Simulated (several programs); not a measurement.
K2MgH4 (I4/mmm) from semi-empirical methods to plane-wave DFT

K2MgH4 (started from an entry of an open crystallographic database) with hydrogen sites as listed, relaxed with r2SCAN in the unnamed code, was computed with several methods. The symmetry is I4/mmm (No. 139, tetragonal); conventional cell a = 4.011 Å, c = 13.533 Å, 15.55 Å³ an atom. Around K lie 9 H at 2.80–2.84 Å; around Mg lie 6 H at 2.00–2.01 Å; around H lie 1 Mg at 2.00 Å and 5 K at 2.82–2.84 Å; around H lie 2 Mg at 2.01 Å and 4 K at 2.80 Å. Calculated for a static, non-magnetic cell.

Space group I4/mmm (No. 139). a = 4.011 Å, b = 4.011 Å, c = 13.533 Å, α = 90.00°, β = 90.00°, γ = 90.00°
```tsv
atom	site	symmetry	x	y	z
K	4e	4mm	0.0000	0.0000	0.3559
Mg	2a	4/mmm	0.0000	0.0000	0.0000
H	4e	4mm	0.0000	0.0000	0.1478
H	4c	mmm.	0.0000	0.5000	0.0000
```

Gaps and times are for a single point on this cell; volume and bulk modulus come from each method's own relaxation or energy curve at fixed shape, which is too stiff where a cell has free coordinates or axes. Times are rough, from shared hosts (Arm Neoverse V2; NVIDIA H100 80GB HBM3). A double dagger marks a value from a curve with shape and coordinates held. A star marks a curve whose lowest point is an end point. PM6 (MOPAC), PM7 (MOPAC), GFN1-xTB (tblite), GFN2-xTB (tblite) treat a cluster of cells at its zone centre, which samples few k points: where these miss a band edge, the gap comes out too large for that reason alone. Gaps from k meshes are read at a limited set of points (mesh, symmetry points, PBE's band edges), so each method's own least gap may be somewhat smaller. xTB and the PM methods were fitted mostly to molecules, and can miss a solid's gap by electronvolts. Minimal bases can be far off for gaps. PBE/DZVP lies far from plane-wave PBE here, an effect of basis or sampling. Times of the plane-wave rungs are withheld (a dash), since they come from other jobs, hosts and meshes; the meshes of hybrids and Hartree-Fock don't converge their gaps to the digits shown. Curves at held shape can't give the bulk modulus of a layered or molecular crystal, so none is listed. d marks a direct gap, i an indirect one (no mark: not told apart), a dash a value that wasn't computed or didn't pass its checks.

```csv
method,kind,gap (eV),own volume (Å³/atom),bulk modulus (GPa),atoms computed,processor time
"light PBE (260 eV, its own mesh)",light plane-wave,3.48 i,–,–,7,1.3 s
PM6 (MOPAC),semi-empirical,7.14,–,–,cluster,–
PM7 (MOPAC),semi-empirical,6.28,17.32*‡,–,cluster,–
GFN1-xTB (tblite),tight binding,2.82,14.09*‡,–,cluster,–
GFN2-xTB (tblite),tight binding,2.40,–,–,cluster,–
PBE,semilocal,3.50 i,15.92,–,7,–
r2SCAN,semilocal,4.03 i,15.55,–,7,–
PBE/SZV (CP2K),small basis,0.97 i,16.32‡,–,7,–
HSE06,hybrid,4.51 i,–,–,7,–
PBE/DZVP (CP2K),small basis,2.19 i,15.35‡,–,7,–
PBE0,hybrid,5.23 i,–,–,7,–
```

Against HSE06 (4.51 eV) the nearest gap at the points sampled is that of r2SCAN (-0.48 eV) and the farthest that of PBE/SZV (CP2K) (-3.54 eV). HSE06 is only a yardstick of convenience: for gaps this wide it usually falls short of measured ones, so a larger value can be the better one.

Volumes against r2SCAN's: PBE +2.3 %.

Runs without a result: GLLB-SC (GPAW) (single point, out of time).
